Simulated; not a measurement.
Write an ASE script for the program that does the following.

* Task: projected density of states
* Functional: LDA
* Potentials or basis: PseudoDojo LDA
* Cutoff: 1120 eV
* Density cutoff: 4480 eV
* k mesh: 6 × 6 × 3
* Occupations: gaussian, width 0.025 eV
* Spin: no spin polarisation
* Driver: chain

The structure of HfTe2 lies in POSCAR:

```
HfTe2
1.0
    4.0025450000      0.0500910000      0.0194220000
   -1.9578930000      3.4943840000      0.0061080000
    0.0342100000      0.0321740000      6.8925160000
Hf Te
1 2
Direct
    0.0000000000      0.0000000000      0.0000000000
    0.6666666667      0.3333333333      0.7526993500
    0.3333333333      0.6666666667      0.2473006500
```

The cell is a database's computed one.

The cell isn't the ideal one: cell strained at random at fixed volume.

These files were run (other wordings do the same):

run.py

```python
import json

import ase.io
import numpy as np

import dft as az

atoms = ase.io.read("POSCAR", format="vasp")

calculation = (
    az.Crystal.from_ase(atoms)
    .calculation()
    .kpoints(6, 6, 3)
    .functional("lda")
    .pseudopotentials(kind="nc", accuracy="standard", xc_functional="lda")
    .scf(extra_bands=7)
    .occupations(method="gaussian", width=0.025)
    .eigensolver(kind="davidson")
    .density_of_states(energy_step=0.05, projected=True, nscf_kmesh=(9, 9, 5))
    .forces()
    .stress()
    .band_table(publish=True)
)
outcome = calculation.run(threads=2, events_out="events.jsonl")

report = outcome.report
for line in open("events.jsonl"):
    event = json.loads(line)
    if event["event"] == "scf_iter":
        d = event["data"]
        print(f"SCF {d['iter']:3d}  HF = {d['harris_foulkes_ev']:.6f} eV  dr2 = {d['dr2_ev']:.2e} eV")
    elif event["event"] in ("relax_step", "md_step"):
        d = event["data"]
        print(f"{event['event']} {d['step']:3d}  E = {d['lagrangian_ev']:.6f} eV")
np.set_printoptions(precision=5, suppress=True, linewidth=110)
print("converged:", report["converged"], "after", report["n_iterations"], "iterations")
print(f"free energy {report['free_energy_ev']:.6f} eV, Fermi level {report['fermi_energy_ev']:.4f} eV")
for key in ("band_edges_ev", "magnetization_mub", "site_moments_mub", "site_moments_nc_mub", "forces_ev_ang",
                "stress_gpa"):
    if report.get(key) is not None:
        print(key, np.array(report[key]), sep="\n")
```

Potentials or basis: PseudoDojo LDA.

Run with:

```sh
$ python run.py
```

It gave:

The pressure is -4.0 GPa. The largest force is 0.181 eV/Å, the band gap on the k mesh is none (metal or under the smearing width) and the density of states at the Fermi level is 0.26 states/eV per cell.

Wall time 70 s on 2 threads of Arm Neoverse V2, on a shared host, peak memory 1.4 GiB.
